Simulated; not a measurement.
Runs of the program on ZnNi3C. The structure is cubic, space group Pm-3m (No. 221). Conventional cell: a = 3.766 Å, b = 3.766 Å, c = 3.766 Å, α = 90.00°, β = 90.00°, γ = 90.00°. Zn (site symmetry m-3m) has 12 Ni at 2.66 Å as nearest neighbours. Around Ni (site symmetry 4/mmm) lie 2 C at 1.88 Å. C (site symmetry m-3m) is surrounded by 6 Ni at 1.88 Å. The cell comes from a database or a generator and needn't be the stable form of this composition.

```tsv
spin	fixed moment (μB)	pressure (GPa)	moment (μB)
collinear, program default start	0.0	0.8	0.00
collinear, ferromagnetic start	3.0	7.2	3.00
collinear, ferromagnetic start	4.5	16.3	4.50
collinear, ferromagnetic start	2.2	(b)	2.20
collinear, ferromagnetic start	6.0	(a)	6.00
```

Alike in all rows: task single point; level PBE; potentials or basis built-in PAW; cell as given; k mesh 6 × 6 × 6; cutoff (eV) 420; smearing fermi-dirac 0.05 eV.

**Question.** Fill in the values left out.

**Answer.** (a) 27.0; (b) 3.6.

Caveats: the total moment is fixed, so each spin has its own Fermi level; the thresholds are loose for stress.

Run times: 5 timed runs behind this (PBE single point; inputs of 5 atoms) took 2.5 to 6.5 s of wall time each (median 5.6 s), on 2 threads of Arm Neoverse V1. The hosts were shared, so the times are rough. The program was a development build.
